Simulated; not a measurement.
Runs of the program on MgSi. The structure is monoclinic, space group C2/m (No. 12). Conventional cell: a = 10.661 Å, b = 2.966 Å, c = 4.776 Å, α = 90.00°, β = 110.25°, γ = 90.00°. Si (site symmetry m) has 2 Si at 2.58 Å and 5 Mg at 2.82 to 2.92 Å as nearest neighbours. Mg (site symmetry m) is surrounded by 7 Si at 2.82 to 2.99 Å and 3 Mg at 2.97 to 3.07 Å. The cell comes from a database or a generator and needn't be the stable form of this composition.

| task | level | cell | points for each segment of the path | gap on the mesh (eV) | pressure (GPa) | relaxed volume (Å³/atom) | largest force (eV/Å) |
| --- | --- | --- | --- | --- | --- | --- | --- |
| band structure | HSE06 | as given | 4 | none | -0.1 | - | 0.34 |
| single point | PBE0 | as given | - | none | (a) | - | 0.35 |
| relaxation of cell and atoms | HSE06 | relaxed | - | none | 0.0 | (b) | - |
| relaxation of cell and atoms | PBE0 | relaxed | - | none | 0.0 | 17.99 | 0.01 |

Alike in all rows: potentials or basis built-in PAW; no spin polarisation; k mesh 6 × 6 × 4; cutoff (eV) 420; smearing fermi-dirac 0.05 eV; the mesh is coarse, so values aren't converged.

Fill in the values left out.

(a) -0.3; (b) 18.04.

Caveats: all runs use coarse meshes; the PAW data sets come from PBE, with cores solved anew for the run's functional, which leaves a small shift of forces and pressure; the thresholds are loose for stress (some runs); the plane-wave basis is chosen anew once the cell has moved, so the energies of steps on either side of that aren't comparable (some runs).

A gap of «none» marks a metal or a gap under the smearing width.

Wall times with 4 atoms in the input: PBE0 single point, 32 s; HSE06 band structure, 47 s; HSE06 cell relaxation, 2.7 min; PBE0 cell relaxation, 3.5 min. They ran on one NVIDIA H100 GPU, with 2 threads of AMD EPYC 7R13 (Zen 3). This isn't a like-for-like benchmark. The hosts were shared, so the times are rough. The program was a development build.
